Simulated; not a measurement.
Sr₂NCl: stationary points along a deformation path

Level of theory: DFT LDA, scalar-relativistic, plane waves, PAW. The runs took a 420 eV cutoff, a Γ-centred 12×12×12 mesh and Gaussian smearing (0.05 eV). No spin polarisation. Energies are free energies at this smearing, counted from the undisturbed cell; pressure is positive in compression.

Reference structure (as given, not relaxed at this level; it stands at -3.4 GPa, and it needn't be the usual structure):

```yaml
crystal:
  lattice:
    - [1.94430, 1.12254, 6.96590]
    - [-1.94430, 1.12254, 6.96590]
    - [0.00000, -2.24508, 6.96590]
  atoms:
    - { symbol: Sr, position: [0.23080, 0.23080, 0.23080] }
    - { symbol: Sr, position: [0.76920, 0.76920, 0.76920] }
    - { symbol: N, position: [0.50000, 0.50000, 0.50000] }
    - { symbol: Cl, position: [0.00000, 0.00000, 0.00000] }
```

At fixed volume and fractional coordinates, lengths along (0.000, 0.000, 1.000) are scaled against those across it; ρ is that ratio over its starting value. V = 22.805 Å³/atom. Δσ is the stress along the axis less the mean stress across it (compression positive).

| ρ | ΔE (meV/atom) | Δσ (GPa) | space group |
| --- | --- | --- | --- |
| 0.800 | 144.4 | 11.32 | R-3m |
| 0.850 | 84.3 | 9.43 | R-3m |
| 0.920 | 26.3 | 5.81 | R-3m |
| 0.960 | 7.7 | 3.33 | R-3m |
| 1.000 | 0.0 | 0.59 | R-3m |
| 1.050 | 5.7 | -3.13 | R-3m |
| 1.100 | 28.3 | -7.17 | R-3m |
| 1.200 | 122.8 | -16.00 | R-3m |
| 1.300 | 279.6 | -25.50 | R-3m |

**Question.** How does the stress give the slope of the energy, and where is the energy stationary?

**Answer.** Along the path d ln(length) is 2/3 d ln ρ on the axis and −1/3 d ln ρ across it, so dE/d ln ρ = −(2/3) V Δσ: the energy falls with ρ where Δσ is positive. Δσ vanishes or changes sign between ρ = 1.000 and 1.050, a minimum (near 1.01 by linear interpolation). Pairs of stationary points between two samples would go unseen, and could change a minimum read from distant neighbours into a maximum.

**Question.** Integrate that slope from ρ = 1 to 0.850 by the trapezoid rule.

**Answer.** With V/N in Å³ and 1 eV/Å³ = 160.2 GPa the slopes at ρ = 1.000, 0.960, 0.920, 0.850 are -56, -316, -551, -895 meV/atom per unit of ln ρ. The steps add 7.6 + 18.4 + 57.2 = 83.3 meV/atom, against 84.3 from the energies; the trapezoid rule misses the curvature of the slope within each step.

Forces appear on the atoms along this scan, and letting them relax would lower the energy and soften the response.

Cost: 9 runs of about 3.2 core-minutes in all, on Arm Neoverse V1 (shared hosts).